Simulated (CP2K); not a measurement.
Crystal: Si2Ni.

```
Ni Si
1.0
     3.82262    0.00000    0.00000
     1.91131    3.31049    0.00000
     1.91131    1.10350    3.12116
Ni Si
1 2
Cartesian
  0.0000 0.0000 0.0000
  5.7339 3.3105 2.3409
  1.9113 1.1035 0.7803
```

| Quantity | Value |
| --- | --- |
| Program | CP2K 2026.2 |
| Task | single point |
| Functional | PBE |
| Potentials or basis | POTENTIAL_UZH Ni GTH-PBE-q18, Si GTH-PBE-q4; TZVP-MOLOPT-PBE-GTH basis |
| Density cutoff | 8844 eV |
| k mesh | 9 × 9 × 9 |
| Occupations | fermi-dirac, width 0.05 eV |
| Spin | collinear spin, ferromagnetic start |
| Starting moments | [1.0, 0.0, 0.0] μB |

On this cell: pressure 3.6 GPa; largest force zero by symmetry; net moment 0.00 μB per cell.

The same run follows on a disturbed copy (atoms moved at random, drawn with an rms of 0.05 Å):

```
Ni Si
1.0
     3.82262    0.00000    0.00000
     1.91131    3.31049    0.00000
     1.91131    1.10350    3.12116
Ni Si
1 2
Cartesian
  0.0289 0.0277 -0.0144
  5.7797 3.3315 2.3921
  1.9066 1.1190 0.7965
```

Q: What changes?

A: The energy moves by +7.9 meV/atom; pressure 3.8 GPa; largest force 0.479 eV/Å; net moment 0.00 μB per cell.

Forces on the atoms (eV/Å):
```
Ni  -0.073 -0.087  0.465
Si  -0.253  0.020 -0.405
Si   0.326  0.082 -0.049
```

Stress tensor (GPa, compression positive):
```
4.42 1.25 0.98
1.25 4.12 0.10
0.98 0.10 2.78
```

Caveats: the basis of atomic orbitals isn't converged, which shifts pressures, moduli and gaps.

Of two timed runs behind this (PBE single point; inputs of 3 atoms), the shorter needed 7 min of wall time and the longer 10 min, on one thread of Arm Neoverse V2. Launch command: `OMP_NUM_THREADS=1 cp2k.psmp -i si2ni_scf.inp -o si2ni_scf.out`. The hosts were shared with other jobs.
